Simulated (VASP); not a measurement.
Here is a VASP 6.6.1 calculation.

File POSCAR:

```
MgSe
1.0
    0.0000000000      2.9689000000      2.9689000000
    2.9689000000      0.0000000000      2.9689000000
    2.9689000000      2.9689000000      0.0000000000
Mg Se
1 1
Direct
    0.0000000000      0.0000000000      0.0000000000
    0.2500000000      0.2500000000      0.2500000000
```

Contents of INCAR.step1:

```
PREC     = Accurate       # precision mode
ENCUT    = 520            # plane-wave cutoff, eV
ISMEAR   = 0              # smearing method
SIGMA    = 0.01           # smearing width, eV
LREAL    = F              # projectors in reciprocal space
LASPH    = T              # aspherical terms in the spheres
NELM     = 100            # most SCF steps
NBANDS   = 11             # bands
GGA      = PE             # functional
ALGO     = Normal         # electronic algorithm
EDIFF    = 1E-4           # SCF threshold, eV
LWAVE    = T              # write WAVECAR
LCHARG   = F              # write CHGCAR
```

Contents of INCAR.step2:

```
PREC     = Accurate       # precision mode
ENCUT    = 520            # plane-wave cutoff, eV
EDIFF    = 1E-6           # SCF threshold, eV
ISMEAR   = 0              # smearing method
SIGMA    = 0.01           # smearing width, eV
LREAL    = F              # projectors in reciprocal space
LASPH    = T              # aspherical terms in the spheres
NELM     = 100            # most SCF steps
ALGO     = Normal         # electronic algorithm
ISIF     = 2              # what is computed and relaxed
LWAVE    = F              # write WAVECAR
LCHARG   = F              # write CHGCAR
METAGGA  = R2SCAN         # meta-GGA
LMIXTAU  = T            
NBANDS   = 11             # bands
ISTART   = 1
```

File KPOINTS:

```
Automatic mesh
0
Gamma
  8 8 8
```

Potentials or basis: VASP PAW PBE potentials, release 64 (Mg, Se).

Launch:

```bash
$ cat potpaw_PBE.64/Mg/POTCAR potpaw_PBE.64/Se/POTCAR > POTCAR
$ cp INCAR.step1 INCAR
$ mpirun -np 1 vasp_std > vasp.out
$ cp INCAR.step2 INCAR
$ mpirun -np 1 vasp_std > vasp.out
```

Q: What does it give for the band gap on the k mesh?

A: 3.34 eV, direct.

Q: Predict the pressure.

A: 0.0 GPa.

Caveat: the PAW data sets were made with another functional, which shifts forces and pressure a little. r2SCAN opens gaps a little over a GGA but as a rule still falls short of measured ones.

Time and hardware: the r2SCAN single point behind this (2 atoms in its input) took 68 s on one MPI rank of Intel Xeon Platinum 8559C (Emerald Rapids). The host was shared with other jobs.
